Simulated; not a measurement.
Input and command of a calculation (plane waves; scalar-relativistic PAW potentials unless the input names others):

```yaml
crystal:
  lattice:
    - [5.5134901101, 0.0, 0.0]
    - [0.0, 5.5134901101, 0.0]
    - [0.0, 0.0, 3.2424998536]
  atoms:
    - { symbol: Zn, position: [0.1864619827, 0.1864619827, 0.4838652345] }
    - { symbol: Zn, position: [0.8223086285, 0.8223086285, 0.4838652345] }
    - { symbol: Zn, position: [0.6864619827, 0.3223086285, -0.0161347655] }
    - { symbol: Zn, position: [0.3223086285, 0.6864619827, -0.0161347655] }
    - { symbol: O, position: [0.8179728436, 0.1820271564, 0.5] }
    - { symbol: O, position: [0.1820271564, 0.8179728436, 0.5] }
    - { symbol: O, position: [0.6820271564, 0.6820271564, 0.0] }
    - { symbol: O, position: [0.3179728436, 0.3179728436, 0.0] }
basis:
  ecutwfc: 420
kpoints:
  mp_grid: { grid: [6, 6, 8] }
hamiltonian:
  xc: pbesol
scf:
  occupations: { method: gaussian, width: 0.05 }
  max_iter: 100
output:
  forces: true
  eigenvalues: true
  stress: true
magnetization:
  spin_polarized: "yes please"
```

```bash
dft run input.yaml --threads 2 --pin off --max-ram 5120MiB --backend cpu --events-out ev --progress --plain --runs-dir out
```

Question: What is wrong with this input?

Answer: The program refuses it, because of a value of the wrong type (magnetization.spin_polarized: not typed → "yes please"). Without that key it is accepted.

Abridged log:
```
Error: YAML parse error: error: line 29 column 19: invalid boolean (strict mode expects true/false)
  --> <input>:29:19
   |
27 |   stress: true
28 | magnetization:
29 |   spin_polarized: "yes please"
   |                   ^ invalid boolean (strict mode expects true/false)
```